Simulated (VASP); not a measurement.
# TePt (R-3m) in VASP: notebook, part 6 of 7

VASP 6.6.1. The steps go on from the part before.

## Step 80: Equation of state, LDA, 21.97 Å³/atom

File INCAR:

```
PREC = Accurate ; ENCUT = 460
EDIFF = 1E-7 ; ISMEAR = 0
SIGMA = 0.05 ; LREAL = False
LASPH = False ; NELM = 100
ALGO = Normal ; ISIF = 2
LWAVE = False ; LCHARG = False
GGA = CA ; ADDGRID = False
```

File KPOINTS:

```
Automatic mesh
0
Gamma
  6 6 6
```

File POSCAR:

```
TePt
1.0
    1.9615489382      1.1325008075      6.5937457119
   -1.9615489382      1.1325008075      6.5937457119
    0.0000000000     -2.2650016150      6.5937457119
Pt Te
2 2
Direct
    0.1296666667      0.1296666667      0.1296666667
    0.8703333333      0.8703333333      0.8703333333
    0.4020000000      0.4020000000      0.4020000000
    0.5980000000      0.5980000000      0.5980000000
```

Command:

```bash
cat potpaw_LDA.64/Pt/POTCAR potpaw_LDA.64/Te/POTCAR > POTCAR
mpirun -np 1 vasp_std > vasp.out
```

Wall time 62 s (1 thread of Intel Xeon 6975P-C (Granite Rapids), shared host); peak memory 0.29 GiB.

The run converged, but some of its settings lie outside the range that counts as converged, so its numbers aren't taken as properties of the crystal.

Results:

| Property | Result |
| --- | --- |
| Free energy | -24.0098 eV |
| Pressure | 1.6 GPa |
| Largest force | 0.268 eV/Å |
| Band gap on the k mesh | none (metal or under the smearing width) |

## Step 81: Equation of state, LDA, 23.33 Å³/atom

INCAR is that of step 80.

KPOINTS is that of step 80.

File POSCAR:

```
TePt
1.0
    2.0011868688      1.1553857774      6.7269885947
   -2.0011868688      1.1553857774      6.7269885947
    0.0000000000     -2.3107715549      6.7269885947
Pt Te
2 2
Direct
    0.1296666667      0.1296666667      0.1296666667
    0.8703333333      0.8703333333      0.8703333333
    0.4020000000      0.4020000000      0.4020000000
    0.5980000000      0.5980000000      0.5980000000
```

Potentials or basis: VASP PAW LDA potentials, release 64 (Pt, Te).

Command:

```bash
cat potpaw_LDA.64/Pt/POTCAR potpaw_LDA.64/Te/POTCAR > POTCAR
mpirun -np 1 vasp_std > vasp.out
```

Run time: 76 s. Hardware: 1 thread of Intel Xeon 6975P-C (Granite Rapids), shared host; peak memory 0.28 GiB.

The run converged, but some of its settings lie outside the range that counts as converged, so its numbers aren't taken as properties of the crystal.

What came out:

| Item | Value |
| --- | --- |
| Free energy | -23.9275 eV |
| Pressure | -6.0 GPa |
| Largest force | 0.443 eV/Å |
| Band gap on the k mesh | none (metal or under the smearing width) |

## Step 82: Equation of state, LDA, 21.97 Å³/atom

File INCAR:

```
PREC = Normal ; ENCUT = 460
EDIFF = 1E-4 ; ISMEAR = 0
SIGMA = 0.05 ; LREAL = Auto
LASPH = True ; NELM = 100
ALGO = Normal ; ISIF = 2
LWAVE = False ; LCHARG = False
GGA = CA ; ADDGRID = False
```

KPOINTS is that of step 81.

File POSCAR:

```
TePt
1.0
    1.9615489382      1.1325008075      6.5937457119
   -1.9615489382      1.1325008075      6.5937457119
    0.0000000000     -2.2650016150      6.5937457119
Pt Te
2 2
Direct
    0.1296666667      0.1296666667      0.1296666667
    0.8703333333      0.8703333333      0.8703333333
    0.4020000000      0.4020000000      0.4020000000
    0.5980000000      0.5980000000      0.5980000000
```

Command:

```bash
cat potpaw_LDA.64/Pt/POTCAR potpaw_LDA.64/Te/POTCAR > POTCAR
mpirun -np 1 vasp_std > vasp.out
```

Wall time 43 s (1 thread of Intel Xeon 6975P-C (Granite Rapids), shared host); peak memory 0.2 GiB.

The run converged, but some of its settings lie outside the range that counts as converged, so its numbers aren't taken as properties of the crystal.

What came out:

| Property | Result |
| --- | --- |
| Free energy | -24.0115 eV |
| Pressure | 1.7 GPa |
| Largest force | 0.268 eV/Å |
| Band gap on the k mesh | none (metal or under the smearing width) |

## Step 83: Equation of state, LDA, 23.33 Å³/atom

INCAR is that of step 82.

KPOINTS is that of step 82.

File POSCAR:

```
TePt
1.0
    2.0011868688      1.1553857774      6.7269885947
   -2.0011868688      1.1553857774      6.7269885947
    0.0000000000     -2.3107715549      6.7269885947
Pt Te
2 2
Direct
    0.1296666667      0.1296666667      0.1296666667
    0.8703333333      0.8703333333      0.8703333333
    0.4020000000      0.4020000000      0.4020000000
    0.5980000000      0.5980000000      0.5980000000
```

Command:

```bash
cat potpaw_LDA.64/Pt/POTCAR potpaw_LDA.64/Te/POTCAR > POTCAR
mpirun -np 1 vasp_std > vasp.out
```

Run time: 38 s. Hardware: 1 thread of Intel Xeon 6975P-C (Granite Rapids), shared host; peak memory 0.21 GiB.

These settings aren't checked as converged: the numbers below hold their error.

What came out:

```yaml
Free_energy: -23.9294 eV
Pressure: -5.9 GPa
Largest_force: 0.435 eV/Å
Band_gap_on_the_k_mesh: none (metal or under the smearing width)
```

## Step 84: Equation of state, LDA, 21.97 Å³/atom

File INCAR:

```
PREC = Accurate ; ENCUT = 340
EDIFF = 1E-7 ; ISMEAR = 0
SIGMA = 0.05 ; LREAL = False
LASPH = True ; NELM = 100
ALGO = Normal ; ISIF = 2
LWAVE = False ; LCHARG = False
GGA = CA ; ADDGRID = False
```

File KPOINTS:

```
Automatic mesh
0
Gamma
  7 7 7
```

File POSCAR:

```
TePt
1.0
    1.9615489382      1.1325008075      6.5937457119
   -1.9615489382      1.1325008075      6.5937457119
    0.0000000000     -2.2650016150      6.5937457119
Pt Te
2 2
Direct
    0.1296666667      0.1296666667      0.1296666667
    0.8703333333      0.8703333333      0.8703333333
    0.4020000000      0.4020000000      0.4020000000
    0.5980000000      0.5980000000      0.5980000000
```

Potentials or basis: VASP PAW LDA potentials, release 64 (Pt, Te).

Command:

```bash
cat potpaw_LDA.64/Pt/POTCAR potpaw_LDA.64/Te/POTCAR > POTCAR
mpirun -np 1 vasp_std > vasp.out
```

Wall time 47 s (1 thread of Intel Xeon 6975P-C (Granite Rapids), shared host); peak memory 0.22 GiB.

These settings aren't checked as converged: the numbers below hold their error.

Results:

| Property | Result |
| --- | --- |
| Free energy | -24.0251 eV |
| Pressure | 1.2 GPa |
| Largest force | 0.315 eV/Å |
| Band gap on the k mesh | none (metal or under the smearing width) |

## Step 85: Equation of state, LDA, 23.33 Å³/atom

INCAR is that of step 84.

KPOINTS is that of step 84.

File POSCAR:

```
TePt
1.0
    2.0011868688      1.1553857774      6.7269885947
   -2.0011868688      1.1553857774      6.7269885947
    0.0000000000     -2.3107715549      6.7269885947
Pt Te
2 2
Direct
    0.1296666667      0.1296666667      0.1296666667
    0.8703333333      0.8703333333      0.8703333333
    0.4020000000      0.4020000000      0.4020000000
    0.5980000000      0.5980000000      0.5980000000
```

Command:

```bash
cat potpaw_LDA.64/Pt/POTCAR potpaw_LDA.64/Te/POTCAR > POTCAR
mpirun -np 1 vasp_std > vasp.out
```

Run time: 59 s. Hardware: 1 thread of Intel Xeon 6975P-C (Granite Rapids), shared host; peak memory 0.26 GiB.

These settings aren't checked as converged: the numbers below hold their error.

What came out:

```
Free energy            : -23.9382 eV
Pressure               : -6.4 GPa
Largest force          : 0.396 eV/Å
Band gap on the k mesh : none (metal or under the smearing width)
```

## Step 86: Equation of state, LDA, 21.97 Å³/atom

Changes to INCAR since step 85:

```diff
@@ -1,2 +1,2 @@
-PREC = Accurate ; ENCUT = 340
+PREC = Accurate ; ENCUT = 280
 EDIFF = 1E-7 ; ISMEAR = 0
```

File KPOINTS:

```
Automatic mesh
0
Gamma
  8 8 8
```

File POSCAR:

```
TePt
1.0
    1.9615489382      1.1325008075      6.5937457119
   -1.9615489382      1.1325008075      6.5937457119
    0.0000000000     -2.2650016150      6.5937457119
Pt Te
2 2
Direct
    0.1296666667      0.1296666667      0.1296666667
    0.8703333333      0.8703333333      0.8703333333
    0.4020000000      0.4020000000      0.4020000000
    0.5980000000      0.5980000000      0.5980000000
```

Command:

```bash
cat potpaw_LDA.64/Pt/POTCAR potpaw_LDA.64/Te/POTCAR > POTCAR
mpirun -np 1 vasp_std > vasp.out
```

Wall time 55 s (1 thread of Intel Xeon 6975P-C (Granite Rapids), shared host); peak memory 0.21 GiB.

The run converged, but some of its settings lie outside the range that counts as converged, so its numbers aren't taken as properties of the crystal.

What came out:

```yaml
Free_energy: -24.0333 eV
Pressure: 1.4 GPa
Largest_force: 0.314 eV/Å
Band_gap_on_the_k_mesh: none (metal or under the smearing width)
```

Caveat: the cutoff is under 1.25 times the usual one of these potentials, so pressure, stress and relaxed cells hold a basis-set (Pulay) error.

## Step 87: Equation of state, LDA, 23.33 Å³/atom

INCAR is that of step 86.

KPOINTS is that of step 86.

File POSCAR:

```
TePt
1.0
    2.0011868688      1.1553857774      6.7269885947
   -2.0011868688      1.1553857774      6.7269885947
    0.0000000000     -2.3107715549      6.7269885947
Pt Te
2 2
Direct
    0.1296666667      0.1296666667      0.1296666667
    0.8703333333      0.8703333333      0.8703333333
    0.4020000000      0.4020000000      0.4020000000
    0.5980000000      0.5980000000      0.5980000000
```

Potentials or basis: VASP PAW LDA potentials, release 64 (Pt, Te).

Command:

```bash
cat potpaw_LDA.64/Pt/POTCAR potpaw_LDA.64/Te/POTCAR > POTCAR
mpirun -np 1 vasp_std > vasp.out
```

It took 59 s on 1 thread of Intel Xeon 6975P-C (Granite Rapids), shared host; peak memory 0.21 GiB.

These settings aren't checked as converged: the numbers below hold their error.

Results:

| Item | Value |
| --- | --- |
| Free energy | -23.9473 eV |
| Pressure | -6.2 GPa |
| Largest force | 0.411 eV/Å |
| Band gap on the k mesh | none (metal or under the smearing width) |

Caveat: the cutoff is under 1.25 times the usual one of these potentials, so pressure, stress and relaxed cells hold a basis-set (Pulay) error.

## Step 88: Equation of state, LDA, 21.97 Å³/atom

Changes to INCAR since step 87:

```diff
@@ -1,2 +1,2 @@
-PREC = Accurate ; ENCUT = 280
+PREC = Accurate ; ENCUT = 520
 EDIFF = 1E-7 ; ISMEAR = 0
```

File KPOINTS:

```
Automatic mesh
0
Gamma
  6 6 6
```

File POSCAR:

```
TePt
1.0
    1.9615489382      1.1325008075      6.5937457119
   -1.9615489382      1.1325008075      6.5937457119
    0.0000000000     -2.2650016150      6.5937457119
Pt Te
2 2
Direct
    0.1296666667      0.1296666667      0.1296666667
    0.8703333333      0.8703333333      0.8703333333
    0.4020000000      0.4020000000      0.4020000000
    0.5980000000      0.5980000000      0.5980000000
```

Command:

```bash
cat potpaw_LDA.64/Pt/POTCAR potpaw_LDA.64/Te/POTCAR > POTCAR
mpirun -np 1 vasp_std > vasp.out
```

Run time: 99 s. Hardware: 1 thread of Intel Xeon 6975P-C (Granite Rapids), shared host; peak memory 0.32 GiB.

These settings aren't checked as converged: the numbers below hold their error.

Results:

- Free energy: -24.0098 eV
- Pressure: 1.6 GPa
- Largest force: 0.268 eV/Å
- Band gap on the k mesh: none (metal or under the smearing width)

## Step 89: Equation of state, LDA, 23.33 Å³/atom

INCAR is that of step 88.

KPOINTS is that of step 88.

File POSCAR:

```
TePt
1.0
    2.0011868688      1.1553857774      6.7269885947
   -2.0011868688      1.1553857774      6.7269885947
    0.0000000000     -2.3107715549      6.7269885947
Pt Te
2 2
Direct
    0.1296666667      0.1296666667      0.1296666667
    0.8703333333      0.8703333333      0.8703333333
    0.4020000000      0.4020000000      0.4020000000
    0.5980000000      0.5980000000      0.5980000000
```

Command:

```bash
cat potpaw_LDA.64/Pt/POTCAR potpaw_LDA.64/Te/POTCAR > POTCAR
mpirun -np 1 vasp_std > vasp.out
```

Run time: 78 s. Hardware: 1 thread of Intel Xeon 6975P-C (Granite Rapids), shared host; peak memory 0.31 GiB.

The run converged, but some of its settings lie outside the range that counts as converged, so its numbers aren't taken as properties of the crystal.

Results:

| Item | Value |
| --- | --- |
| Free energy | -23.9275 eV |
| Pressure | -6.1 GPa |
| Largest force | 0.443 eV/Å |
| Band gap on the k mesh | none (metal or under the smearing width) |

## Step 90: Equation of state, LDA, 21.97 Å³/atom

Changes to INCAR since step 89:

```diff
@@ -1,2 +1,2 @@
-PREC = Accurate ; ENCUT = 520
+PREC = Accurate ; ENCUT = 340
 EDIFF = 1E-7 ; ISMEAR = 0
```

File KPOINTS:

```
Automatic mesh
0
Gamma
  8 8 8
```

File POSCAR:

```
TePt
1.0
    1.9615489382      1.1325008075      6.5937457119
   -1.9615489382      1.1325008075      6.5937457119
    0.0000000000     -2.2650016150      6.5937457119
Pt Te
2 2
Direct
    0.1296666667      0.1296666667      0.1296666667
    0.8703333333      0.8703333333      0.8703333333
    0.4020000000      0.4020000000      0.4020000000
    0.5980000000      0.5980000000      0.5980000000
```

Potentials or basis: VASP PAW LDA potentials, release 64 (Pt, Te).

Command:

```bash
cat potpaw_LDA.64/Pt/POTCAR potpaw_LDA.64/Te/POTCAR > POTCAR
mpirun -np 1 vasp_std > vasp.out
```

Run time: 71 s. Hardware: 1 thread of Intel Xeon 6975P-C (Granite Rapids), shared host; peak memory 0.23 GiB.

The run converged, but some of its settings lie outside the range that counts as converged, so its numbers aren't taken as properties of the crystal.

What came out:

```
Free energy            : -24.0175 eV
Pressure               : 1.2 GPa
Largest force          : 0.314 eV/Å
Band gap on the k mesh : none (metal or under the smearing width)
```

## Step 91: Equation of state, LDA, 23.33 Å³/atom

INCAR is that of step 90.

KPOINTS is that of step 90.

File POSCAR:

```
TePt
1.0
    2.0011868688      1.1553857774      6.7269885947
   -2.0011868688      1.1553857774      6.7269885947
    0.0000000000     -2.3107715549      6.7269885947
Pt Te
2 2
Direct
    0.1296666667      0.1296666667      0.1296666667
    0.8703333333      0.8703333333      0.8703333333
    0.4020000000      0.4020000000      0.4020000000
    0.5980000000      0.5980000000      0.5980000000
```

Command:

```bash
cat potpaw_LDA.64/Pt/POTCAR potpaw_LDA.64/Te/POTCAR > POTCAR
mpirun -np 1 vasp_std > vasp.out
```

Run time: 88 s. Hardware: 1 thread of Intel Xeon 6975P-C (Granite Rapids), shared host; peak memory 0.28 GiB.

These settings aren't checked as converged: the numbers below hold their error.

Results:

- Free energy: -23.9320 eV
- Pressure: -6.4 GPa
- Largest force: 0.411 eV/Å
- Band gap on the k mesh: none (metal or under the smearing width)

## Step 92: Equation of state, LDA, 21.97 Å³/atom

Changes to INCAR since step 91:

```diff
@@ -1,2 +1,2 @@
-PREC = Accurate ; ENCUT = 340
+PREC = Accurate ; ENCUT = 460
 EDIFF = 1E-7 ; ISMEAR = 0
```

File KPOINTS:

```
Automatic mesh
0
Gamma
  7 7 7
```

File POSCAR:

```
TePt
1.0
    1.9615489382      1.1325008075      6.5937457119
   -1.9615489382      1.1325008075      6.5937457119
    0.0000000000     -2.2650016150      6.5937457119
Pt Te
2 2
Direct
    0.1296666667      0.1296666667      0.1296666667
    0.8703333333      0.8703333333      0.8703333333
    0.4020000000      0.4020000000      0.4020000000
    0.5980000000      0.5980000000      0.5980000000
```

Command:

```bash
cat potpaw_LDA.64/Pt/POTCAR potpaw_LDA.64/Te/POTCAR > POTCAR
mpirun -np 1 vasp_std > vasp.out
```

Wall time 89 s (1 thread of Intel Xeon 6975P-C (Granite Rapids), shared host); peak memory 0.31 GiB.

These settings aren't checked as converged: the numbers below hold their error.

Results:

```
Free energy            : -24.0240 eV
Pressure               : 1.5 GPa
Largest force          : 0.314 eV/Å
Band gap on the k mesh : none (metal or under the smearing width)
```

## Step 93: Equation of state, LDA, 23.33 Å³/atom

INCAR is that of step 92.

KPOINTS is that of step 92.

File POSCAR:

```
TePt
1.0
    2.0011868688      1.1553857774      6.7269885947
   -2.0011868688      1.1553857774      6.7269885947
    0.0000000000     -2.3107715549      6.7269885947
Pt Te
2 2
Direct
    0.1296666667      0.1296666667      0.1296666667
    0.8703333333      0.8703333333      0.8703333333
    0.4020000000      0.4020000000      0.4020000000
    0.5980000000      0.5980000000      0.5980000000
```

Potentials or basis: VASP PAW LDA potentials, release 64 (Pt, Te).

Command:

```bash
cat potpaw_LDA.64/Pt/POTCAR potpaw_LDA.64/Te/POTCAR > POTCAR
mpirun -np 1 vasp_std > vasp.out
```

Wall time 95 s (1 thread of Intel Xeon 6975P-C (Granite Rapids), shared host); peak memory 0.29 GiB.

The run converged, but some of its settings lie outside the range that counts as converged, so its numbers aren't taken as properties of the crystal.

What came out:

- Free energy: -23.9371 eV
- Pressure: -6.1 GPa
- Largest force: 0.397 eV/Å
- Band gap on the k mesh: none (metal or under the smearing width)

## Step 94: Equation of state, LDA, 21.97 Å³/atom

Changes to INCAR since step 93:

```diff
@@ -1,2 +1,2 @@
-PREC = Accurate ; ENCUT = 460
+PREC = Accurate ; ENCUT = 650
 EDIFF = 1E-7 ; ISMEAR = 0
```

File KPOINTS:

```
Automatic mesh
0
Gamma
  6 6 6
```

File POSCAR:

```
TePt
1.0
    1.9615489382      1.1325008075      6.5937457119
   -1.9615489382      1.1325008075      6.5937457119
    0.0000000000     -2.2650016150      6.5937457119
Pt Te
2 2
Direct
    0.1296666667      0.1296666667      0.1296666667
    0.8703333333      0.8703333333      0.8703333333
    0.4020000000      0.4020000000      0.4020000000
    0.5980000000      0.5980000000      0.5980000000
```

Command:

```bash
cat potpaw_LDA.64/Pt/POTCAR potpaw_LDA.64/Te/POTCAR > POTCAR
mpirun -np 1 vasp_std > vasp.out
```

It took 1.9 min on 1 thread of Intel Xeon 6975P-C (Granite Rapids), shared host; peak memory 0.4 GiB.

These settings aren't checked as converged: the numbers below hold their error.

What came out:

| Property | Result |
| --- | --- |
| Free energy | -24.0102 eV |
| Pressure | 1.6 GPa |
| Largest force | 0.268 eV/Å |
| Band gap on the k mesh | none (metal or under the smearing width) |

## Step 95: Equation of state, LDA, 23.33 Å³/atom

INCAR is that of step 94.

KPOINTS is that of step 94.

File POSCAR:

```
TePt
1.0
    2.0011868688      1.1553857774      6.7269885947
   -2.0011868688      1.1553857774      6.7269885947
    0.0000000000     -2.3107715549      6.7269885947
Pt Te
2 2
Direct
    0.1296666667      0.1296666667      0.1296666667
    0.8703333333      0.8703333333      0.8703333333
    0.4020000000      0.4020000000      0.4020000000
    0.5980000000      0.5980000000      0.5980000000
```

Command:

```bash
cat potpaw_LDA.64/Pt/POTCAR potpaw_LDA.64/Te/POTCAR > POTCAR
mpirun -np 1 vasp_std > vasp.out
```

It took 96 s on 1 thread of Intel Xeon 6975P-C (Granite Rapids), shared host; peak memory 0.37 GiB.

The run converged, but some of its settings lie outside the range that counts as converged, so its numbers aren't taken as properties of the crystal.

What came out:

```yaml
Free_energy: -23.9278 eV
Pressure: -6.0 GPa
Largest_force: 0.444 eV/Å
Band_gap_on_the_k_mesh: none (metal or under the smearing width)
```

## Step 96: Equation of state, LDA, 21.97 Å³/atom

Changes to INCAR since step 95:

```diff
@@ -1,2 +1,2 @@
-PREC = Accurate ; ENCUT = 650
+PREC = Accurate ; ENCUT = 460
 EDIFF = 1E-7 ; ISMEAR = 0
```

File KPOINTS:

```
Automatic mesh
0
Gamma
  8 8 8
```

File POSCAR:

```
TePt
1.0
    1.9615489382      1.1325008075      6.5937457119
   -1.9615489382      1.1325008075      6.5937457119
    0.0000000000     -2.2650016150      6.5937457119
Pt Te
2 2
Direct
    0.1296666667      0.1296666667      0.1296666667
    0.8703333333      0.8703333333      0.8703333333
    0.4020000000      0.4020000000      0.4020000000
    0.5980000000      0.5980000000      0.5980000000
```

Potentials or basis: VASP PAW LDA potentials, release 64 (Pt, Te).

Command:

```bash
cat potpaw_LDA.64/Pt/POTCAR potpaw_LDA.64/Te/POTCAR > POTCAR
mpirun -np 1 vasp_std > vasp.out
```

It took 1.8 min on 1 thread of Intel Xeon 6975P-C (Granite Rapids), shared host; peak memory 0.33 GiB.

The run converged, but some of its settings lie outside the range that counts as converged, so its numbers aren't taken as properties of the crystal.

Results:

```yaml
Free_energy: -24.0164 eV
Pressure: 1.5 GPa
Largest_force: 0.314 eV/Å
Band_gap_on_the_k_mesh: none (metal or under the smearing width)
```

## Step 97: Equation of state, LDA, 23.33 Å³/atom

INCAR is that of step 96.

KPOINTS is that of step 96.

File POSCAR:

```
TePt
1.0
    2.0011868688      1.1553857774      6.7269885947
   -2.0011868688      1.1553857774      6.7269885947
    0.0000000000     -2.3107715549      6.7269885947
Pt Te
2 2
Direct
    0.1296666667      0.1296666667      0.1296666667
    0.8703333333      0.8703333333      0.8703333333
    0.4020000000      0.4020000000      0.4020000000
    0.5980000000      0.5980000000      0.5980000000
```

Command:

```bash
cat potpaw_LDA.64/Pt/POTCAR potpaw_LDA.64/Te/POTCAR > POTCAR
mpirun -np 1 vasp_std > vasp.out
```

It took 2.1 min on 1 thread of Intel Xeon 6975P-C (Granite Rapids), shared host; peak memory 0.32 GiB.

These settings aren't checked as converged: the numbers below hold their error.

Results:

```yaml
Free_energy: -23.9308 eV
Pressure: -6.1 GPa
Largest_force: 0.412 eV/Å
Band_gap_on_the_k_mesh: none (metal or under the smearing width)
```

## Step 98: Equation of state, LDA, 21.97 Å³/atom

Changes to INCAR since step 97:

```diff
@@ -1,3 +1,3 @@
 PREC = Accurate ; ENCUT = 460
-EDIFF = 1E-7 ; ISMEAR = 0
+EDIFF = 1E-7 ; ISMEAR = -5
 SIGMA = 0.05 ; LREAL = False
```

KPOINTS is that of step 97.

File POSCAR:

```
TePt
1.0
    1.9615489382      1.1325008075      6.5937457119
   -1.9615489382      1.1325008075      6.5937457119
    0.0000000000     -2.2650016150      6.5937457119
Pt Te
2 2
Direct
    0.1296666667      0.1296666667      0.1296666667
    0.8703333333      0.8703333333      0.8703333333
    0.4020000000      0.4020000000      0.4020000000
    0.5980000000      0.5980000000      0.5980000000
```

Command:

```bash
cat potpaw_LDA.64/Pt/POTCAR potpaw_LDA.64/Te/POTCAR > POTCAR
mpirun -np 1 vasp_std > vasp.out
```

Wall time 2.1 min (1 thread of Intel Xeon 6975P-C (Granite Rapids), shared host); peak memory 0.33 GiB.

The run converged, but some of its settings lie outside the range that counts as converged, so its numbers aren't taken as properties of the crystal.

Results:

* Free energy: -24.0180 eV
* Pressure: 1.5 GPa
* Largest force: 0.300 eV/Å
* Band gap on the k mesh: none (metal or under the smearing width)

Caveat: tetrahedron occupations give inexact forces and stress in metals.

(Continued in part 7 of 7.)
